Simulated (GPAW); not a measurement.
The system is MoSe2.

```xyz
6
Lattice="3.2880 0.0000 0.0000 -1.6440 2.8475 0.0000 0.0000 0.0000 12.9000" Properties=species:S:1:pos:R:3 pbc="T T T"
Mo    1.6440    0.9492    9.6750
Mo    0.0000    1.8983    3.2250
Se    1.6440    0.9492    4.8375
Se    0.0000    1.8983   11.2875
Se    1.6440    0.9492    1.6125
Se    0.0000    1.8983    8.0625
```

```yaml
Program: GPAW 26.7.0
Task: relaxation of cell and atoms
Functional: BP86
Potentials_or_basis: PAW data sets generated in the run's folder for this functional
Cutoff: 600 eV
Basis: pw
k_mesh: 6 × 6 × 2
Occupations: fermi-dirac, width 0.05 eV
Spin: no spin polarisation
```

At the start: pressure 8.7 GPa; volume 20.13 Å³/atom.

**Question.** How do energy, volume and symmetry change on relaxing?

**Answer.** Over 16 steps the energy falls by 44.4 meV/atom and the volume is 23.43 Å³/atom (+16.4 %); space group P6_3/mmc (No. 194, to 0.05 Å).

Step by step:
```csv
step,energy change (eV),largest force (eV/Å),pressure (GPa),volume (Å³)
1,0.0000,1.1144,8.75,120.78
2,-0.1035,0.6615,6.19,121.73
3,-0.1844,0.0836,1.87,123.68
4,-0.1880,0.1456,1.40,124.08
5,-0.1978,0.2361,0.39,125.35
6,-0.2082,0.2401,-0.34,126.93
7,-0.2164,0.1411,-0.52,128.36
8,-0.2191,0.0417,-0.23,128.75
9,-0.2204,0.0127,0.04,128.75
10,-0.2227,0.0741,0.40,128.76
11,-0.2276,0.1470,0.86,129.05
12,-0.2366,0.2032,1.26,130.10
13,-0.2494,0.1834,1.24,132.36
14,-0.2607,0.0819,0.67,135.64
15,-0.2651,0.0078,0.14,138.58
16,-0.2665,0.0106,-0.03,140.55
```

Final structure:
```
CELL_PARAMETERS angstrom
3.33632 0.00000 0.00000
-1.66816 2.88934 0.00000
0.00000 0.00000 14.58070
ATOMIC_POSITIONS crystal
Mo 0.66667 0.33333 0.75000
Mo 0.33333 0.66667 0.25000
Se 0.66667 0.33333 0.36421
Se 0.33333 0.66667 0.86422
Se 0.66667 0.33333 0.13578
Se 0.33333 0.66667 0.63579
```

Caveat: the k mesh is coarse; the real-space grid changes only in steps as the cell moves; the volume moved by over 15 % at a fixed basis, so the end points are rough; the volume moved by +16 % from the deposited cell, more than functionals usually miss.

The BP86 cell relaxation behind this (6 atoms in its input) needed 8.7 min of wall time on one thread of Intel Xeon Platinum 8488C (Sapphire Rapids). The host was shared, so the time is rough.
